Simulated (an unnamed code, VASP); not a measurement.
# Si62Sb (Sb-vacancy pair (E centre) in Si): VASP beside the unnamed code

Wanted: the spread between two codes on one cell, functional and k mesh. The cell is taken from a series of runs on this material, whose earlier steps may have relaxed, scaled, displaced or heated it; both programs get it as it stands.

Program: the unnamed code. Level of theory: plane waves, with VASP 6.6.1 beside it; HSE06. Results are calculated unless marked as measured.

In doubt: the hybrid run may have settled on a false gap or state, so the values of those runs are not to be relied on; a hybrid run on one k-point, which bears on gaps, levels and energies.

### 1. The starting structure

The cell holds 63 atoms: 62 Si and 1 Sb. Its edges and angles: a = 10.940 Å, b = 10.940 Å, c = 10.940 Å, α = 90.0°, β = 90.0°, γ = 90.0°. It derives from Si (Si (Fd-3m)). Nearest the centre at fractional (0.312, 0.312, 0.312): Sb63 at 0.56 Å, Si40 at 2.88 Å, Si47 at 2.88 Å, Si25 at 2.88 Å, Si5 at 3.00 Å, Si4 at 3.01 Å, Si6 at 3.01 Å, Si36 at 4.01 Å.

### 2. The unnamed code: single point, HSE06

The unnamed code runs on its default PAW (the set named soft_2) files.

A single point takes one fixed geometry, so differences don't come from the geometry; what else differs is listed under the comparison.

Input file input.yaml:

```yaml
crystal:
  lattice:
    - [10.93956649, 0.0, 0.0]
    - [0.0, 10.93956649, 0.0]
    - [0.0, 0.0, 10.93956649]
  atoms:
    - { symbol: Si, position: [0.00100824, 0.00113098, 0.249963804] }
    - { symbol: Si, position: [0.001054109, 0.249928867, 0.001180351] }
    - { symbol: Si, position: [0.249871148, 0.001101905, 0.001065664] }
    - { symbol: Sb, position: [0.28296813, 0.282465425, 0.282838146] }
    - { symbol: Si, position: [0.124161231, 0.124030819, 0.37955637] }
    - { symbol: Si, position: [0.124198453, 0.379414174, 0.12422833] }
    - { symbol: Si, position: [0.379536376, 0.124001724, 0.124134138] }
    - { symbol: Si, position: [0.000437561, 0.000502239, 0.750460054] }
    - { symbol: Si, position: [-0.000122495, 0.250863994, 0.501704109] }
    - { symbol: Si, position: [0.250781856, -0.000286074, 0.501854251] }
    - { symbol: Si, position: [0.250648654, 0.250545626, 0.749765069] }
    - { symbol: Si, position: [0.125734463, 0.125839161, 0.875202745] }
    - { symbol: Si, position: [0.128341532, 0.376064962, 0.622779792] }
    - { symbol: Si, position: [0.376163984, 0.12759978, 0.623379285] }
    - { symbol: Si, position: [0.375323571, 0.375387555, 0.87535162] }
    - { symbol: Si, position: [-0.000186156, 0.501692156, 0.250832681] }
    - { symbol: Si, position: [0.000393439, 0.750393497, 0.000484549] }
    - { symbol: Si, position: [0.250731543, 0.501731005, -0.00019161] }
    - { symbol: Si, position: [0.250501699, 0.74996186, 0.250508273] }
    - { symbol: Si, position: [0.127994985, 0.623157027, 0.375991471] }
    - { symbol: Si, position: [0.125645857, 0.875280847, 0.125737538] }
    - { symbol: Si, position: [0.375970416, 0.623338284, 0.127787488] }
    - { symbol: Si, position: [0.375339072, 0.875327758, 0.375416535] }
    - { symbol: Si, position: [0.001318452, 0.500360146, 0.749554983] }
    - { symbol: Si, position: [0.001183736, 0.749599706, 0.5004866] }
    - { symbol: Si, position: [0.256830881, 0.494790799, 0.494106666] }
    - { symbol: Si, position: [0.250897462, 0.749717941, 0.749769854] }
    - { symbol: Si, position: [0.125553534, 0.625796764, 0.874542619] }
    - { symbol: Si, position: [0.125528291, 0.874481686, 0.625897698] }
    - { symbol: Si, position: [0.375000695, 0.622935188, 0.622885145] }
    - { symbol: Si, position: [0.375568633, 0.875525782, 0.875645287] }
    - { symbol: Si, position: [0.501775425, -0.000232285, 0.250898921] }
    - { symbol: Si, position: [0.501674689, 0.250888228, -8.5236e-05] }
    - { symbol: Si, position: [0.750390334, 0.000510436, 0.000531111] }
    - { symbol: Si, position: [0.74957162, 0.250628829, 0.250752819] }
    - { symbol: Si, position: [0.623083358, 0.127812201, 0.376302329] }
    - { symbol: Si, position: [0.622712224, 0.376176145, 0.128316929] }
    - { symbol: Si, position: [0.875056397, 0.125868043, 0.125886258] }
    - { symbol: Si, position: [0.875288532, 0.375378858, 0.375391699] }
    - { symbol: Si, position: [0.500488393, 0.001097067, 0.749905713] }
    - { symbol: Si, position: [0.493803384, 0.256035177, 0.494264449] }
    - { symbol: Si, position: [0.74978533, 0.001174352, 0.500508271] }
    - { symbol: Si, position: [0.749541003, 0.251044383, 0.749596168] }
    - { symbol: Si, position: [0.625843453, 0.125675475, 0.874631667] }
    - { symbol: Si, position: [0.622395453, 0.374691872, 0.622513703] }
    - { symbol: Si, position: [0.874579341, 0.125676666, 0.625880072] }
    - { symbol: Si, position: [0.875521639, 0.375498578, 0.875550818] }
    - { symbol: Si, position: [0.493708195, 0.494767365, 0.256597691] }
    - { symbol: Si, position: [0.500455779, 0.749718602, 0.001163944] }
    - { symbol: Si, position: [0.749553645, 0.500380987, 0.001363774] }
    - { symbol: Si, position: [0.749648778, 0.749655062, 0.25100411] }
    - { symbol: Si, position: [0.62262954, 0.622796229, 0.374934916] }
    - { symbol: Si, position: [0.625841032, 0.874513089, 0.125626823] }
    - { symbol: Si, position: [0.874516142, 0.625783313, 0.125667081] }
    - { symbol: Si, position: [0.875586863, 0.875488077, 0.375604611] }
    - { symbol: Si, position: [0.500155547, 0.500091555, 0.749739394] }
    - { symbol: Si, position: [0.500222106, 0.749895016, 0.50025401] }
    - { symbol: Si, position: [0.749563094, 0.500046918, 0.500146765] }
    - { symbol: Si, position: [0.750293481, 0.750186226, 0.750304854] }
    - { symbol: Si, position: [0.624947527, 0.624862847, 0.875448548] }
    - { symbol: Si, position: [0.625054369, 0.875457802, 0.625072411] }
    - { symbol: Si, position: [0.875368116, 0.624788758, 0.624913544] }
    - { symbol: Si, position: [0.875311445, 0.875338876, 0.875377177] }
  host:
    repeats: [2, 2, 2]
    atoms:
      - { symbol: Si, position: [0.0, 0.0, 0.5] }
      - { symbol: Si, position: [0.0, 0.5, 0.0] }
      # ... 6 more atoms of the perfect host
basis:
  ecutwfc: 420
  xc_grid: 2
hamiltonian:
  xc: hse06
kpoints:
  mp_grid: { grid: [1, 1, 1] }
magnetization:
  spin_polarized: true
  initial_magnetization: 1
  spin_locking: { lock_magnetization: hard }
scf:
  occupations: { method: fermi_dirac, width: 0.01 }
  max_iter: 120
output:
  forces: true
  charged_corrections:
    epsilon: 12.98
    static_epsilon: 12.98
    defect_position: [0.3125, 0.3125, 0.3125]
  eigenvalues: true
checkpoint:
  read: "../relax0.run"
  write: "../point0.run"
  compress: false
  write_wavefunctions: true
  write_every: 100000
```

On the command line:

```bash
$ dft run input.yaml --threads 4 --pin off --max-ram 7536MiB --backend cpu --events-out ev --progress --plain --runs-dir out
```

Numbers of over 12 decimals in the logs are rounded to 6 here.

Output:

```text
Warning: checkpoint.read: hamiltonian.xc differs: saved pbe, current hse06; the SCF iterates under this deck's functional from the saved state
exact exchange: scf.exx.singularity resolves to wigner_seitz, which cuts the screened interaction at the faces of the exchange supercell's Wigner-Seitz cell, so that each pair interacts once, at the shortest of its separations (the periodic images that this leaves out come, for a point-like exchange hole, to about 0.003 eV on a filled level). The cut falls within the interaction's reach, and what an exchange supercel [...]
Engine: dft, aarch64-unknown-linux-gnu
Pseudopotentials: kind: paw
Pseudopotential: Si, paw, valence charge 4, recommended cutoff 420 eV (normal), Si.paw
Pseudopotential: Sb, paw, valence charge 15, recommended cutoff 420 eV (normal), Sb.paw
Functional definition: HSE06
  parameter a = 0.25
  parameter omega = 0.11/bohr
  exchange = pbe_x - a*pbe_x_sr(omega) + a*exact_x_sr(omega)
  correlation = pbe_c
Crystal: 63 atoms, lattice volume = 1309.183 Å³
Basis set: ecut = 420 eV, 25677 PW (Γ), exchange–correlation on 150×150×150 points (8 copies of the dense FFT grid, shifted against one another)
Bands: 195, of which v1, the nominal top of the filled ones, is band 132 counted from 1 (131 counted from 0)
Symmetry: 1 space group operations
Space group: P1 (ITA 1), of the structure as read, at distance tolerance 1.1e-4 Å
Magnetic group: BNS 1.1 (UNI 1), of the structure as read, at distance tolerance 1.1e-4 Å
k-points: 1
Non-local potential: Si, projectors of the file, l = 0: 2, l = 1: 2, l = 2: 2
Non-local potential: Sb, projectors of the file, l = 0: 2, l = 1: 2, l = 2: 2, l = 3: 2
PAW form: soft (Blöchl's): semilocal exchange-correlation on the pseudo side does not see the compensation charge
PAW frozen core: Si, regenerated for the run's functional, and the local potential with it (the file was generated under x = pbe(κ = 0.804, μ = 0.219515), c = pbe(β = 0.066725))
PAW frozen core: Sb, regenerated for the run's functional, and the local potential with it (the file was generated under x = pbe(κ = 0.804, μ = 0.219515), c = pbe(β = 0.066725))
PAW one-centre angular grid: Si, 110 points (default); XC on 64 Gauss nodes
PAW one-centre angular grid: Sb, 590 points (default); XC on 64 Gauss nodes
Initial density: read from a saved state, or passed on in memory by an earlier SCF of this step, an earlier step, the calling program or the single point that the run made first
Starting moments: Σ|m| = 1 μB on 63 of 63 sites; this step starts from the density that it was given
Initial wavefunctions: pseudopotential atomic-orbital guess
Functional: x = pbe(κ = 0.804, μ = 0.219515), c = pbe(β = 0.066725), warm-up for x = pbe(κ = 0.804, μ = 0.219515) + 0.25 (exact − pbe) at short range (hse, ω = 0.207870 Å⁻¹), c = pbe(β = 0.066725); HSE06 as pw.x's `hse` composes it (authors' and Libxc's form: `xc: wpbeh`)
iter 1 solved again at ethr=5.26e-5 eV; its pass at ethr=1.00e-1 eV (dr2=1.38e-1 eV) is discarded
SCF iter   1: F=—  HF=-45895.142756 eV  |F-HF|=—  |Δ(HF+E_count)|=         —  Δρ=1.63e-3 (↑1.31e-3 ↓1.63e-3)  dr2=1.48e-1  dr2_m=5.05e-3  M=1.000 μB ∫|m|=1.083 μB  β_m=0.30  ethr=5.26e-5  ⟨swp⟩=20.0  Hψ=3861  notcnv=17  reapply=2
preconditioner: auto → Kerker (q_TF=auto, 2.088 Å⁻¹)  [metal: Δε(μ)=0.010 eV  Ē_g=7.736 eV  σ=0.010 eV  W_gap=0.24  n_scr=202 (ndim 8)  ℏωp=16.3 eV  f_vac=0.000  D(μ)=47.07/eV (n_scr^D=364)]
spin=Collinear: Kerker preconditioning applied to the charge; magnetization (m = ρ↑ − ρ↓) channel mixes plain (no charge-response kernel on spin).
SCF iter   2: F=—  HF=-45895.135650 eV  |F-HF|=—  |Δ(HF+E_count)|=   7.11e-3  Δρ=1.26e-3 (↑1.02e-3 ↓1.26e-3)  dr2=9.28e-2  dr2_m=2.97e-3  M=1.000 μB ∫|m|=1.090 μB  β_m=0.64  ethr=5.26e-5  ⟨swp⟩=8.0  Hψ=816  notcnv=0
iter 3 solved again at ethr=1.62e-6 eV; its pass at ethr=3.53e-5 eV (dr2=4.26e-3 eV) is discarded
[...]
Free energy (F): -45929.481669 eV
Frozen-core exchange: fock
Harris-Foulkes:  -45929.481669 eV  (|F-HF|=1.89e-10)
Internal energy: -45929.481669 eV  (E = F + TS)
E sigma→0 (E₀):  -45929.481669 eV
Fermi energy:    6.436041 (↑ 6.477743, ↓ 6.415807) eV
--- Per-component energies (eV) ---
  E_band       = -191.961464
  E_kinetic    = 2704.226723
  E_local      = -4064.533639  (includes V_loc(G=0)·N_el)
  E_nonlocal   = 1920.266225
  E_hartree    = 1558.491536
  E_xc         = -2892.134616
  E_vxc        = -2434.401190  (∫ρ·V_xc dr)
  E_exx        = -384.955774  (= α·E_x^exact, valence–valence)
  E_paw        = -36667.959135  (= ΣΔE_a)
  E_vpaw       = -664.591106  (= ΣTr[D̂ρ^β])
  E_aug_tail   = 0.000387  (compensation charges beyond the density's cutoff)
  E_ewald      = -8099.243475
  E_core_change = -3.639902  (= ΣΔE_core)
  E_smearing   = -0.000000  (= −TS)
  E_closure    = -0.000000  (closes the sum)
  Σ components = -45929.481669   (vs F -45929.481669, Δ=0.00e0)
--- Forces (eV/Å), atoms counted from 1 ---
  atom   1  Si     0.00787235     0.01980181    -0.03837777
  atom   2  Si     0.00616759    -0.04040600     0.01727979
  atom   3  Si    -0.04073368     0.01945942     0.01995352
  atom   4  Sb    -0.37541114    -0.42396606    -0.42681536
  atom   5  Si     0.07634201     0.04870966     0.11728831
  atom   6  Si     0.07847898     0.12051997     0.04791470
  atom   7  Si     0.09884521     0.02548553     0.02470566
  atom   8  Si    -0.01778315    -0.01170065     0.02695594
  atom   9  Si    -0.01220729    -0.01852280    -0.03323090
  atom  10  Si    -0.04686343    -0.01444498    -0.03609387
  atom  11  Si     0.00113372     0.01207039     0.00836267
  atom  12  Si    -0.02417826    -0.02223989    -0.01537856
  atom  13  Si     0.01003820    -0.08516259    -0.00532764
  atom  14  Si    -0.00976336    -0.02591349     0.02758401
  atom  15  Si     0.01099494     0.00981472    -0.00024501
  atom  16  Si    -0.01045436    -0.03377299    -0.01412929
  atom  17  Si    -0.01657572     0.02447100    -0.00939303
  atom  18  Si    -0.04370575    -0.03763389    -0.00957217
  atom  19  Si     0.00079967     0.00589777     0.01262604
  atom  20  Si     0.01326569    -0.00501439    -0.09837962
  atom  21  Si    -0.02473914    -0.01513301    -0.02244908
  atom  22  Si    -0.00341173     0.03480850    -0.03045136
  atom  23  Si     0.01073288     0.00086934     0.01051534
  atom  24  Si     0.01528756     0.06549995    -0.00816497
[...]
atom  56  Si    -0.00150872    -0.01372895     0.00930889
  atom  57  Si     0.00100710     0.00854871    -0.01358139
  atom  58  Si    -0.00183645    -0.01365098    -0.01643756
  atom  59  Si     0.00465789     0.01674654     0.01901311
  atom  60  Si     0.01916441     0.01519365    -0.03625349
  atom  61  Si     0.01735136    -0.03619106     0.01257023
  atom  62  Si    -0.02796761     0.00618700     0.00534838
  atom  63  Si     0.00859180     0.00044117    -0.00158962
  max |Σ_I F_I| component: 1.30e-4 eV/Å
--- Band table (eV) ---
  k-point 0 ↑: bands = [... 128 lower, 5.2293, 5.3967, 6.0115, 6.0931, 6.8624, 6.9842, 6.9941, 7.0606, ... 59 higher]
  k-point 0 ↓: bands = [... 128 lower, 5.4054, 5.4209, 6.0528, 6.7788, 6.9829, 6.9997, 7.0213, 7.0754, ... 59 higher]
```

Elapsed: 8.9 min, on 4 threads of Arm Neoverse N1, shared host; peak memory 2.8 GiB.

[end of part 1 of 2]

[Lines on the potential files, build, host, timing and source positions are cut from VASP's logs without a mark.]

[Logs are printed without paths, hosts, clocks, repeated set-up lines and the standing remarks that a program may print on its own settings, such as how far it seeks lower states.]

[Hosts, paths, dates, database ids (printed as entryN), source tags and the programs' standing remarks are cut or masked in the printed files.]

[VASP runs that did not converge can be left out without a line of their own.]
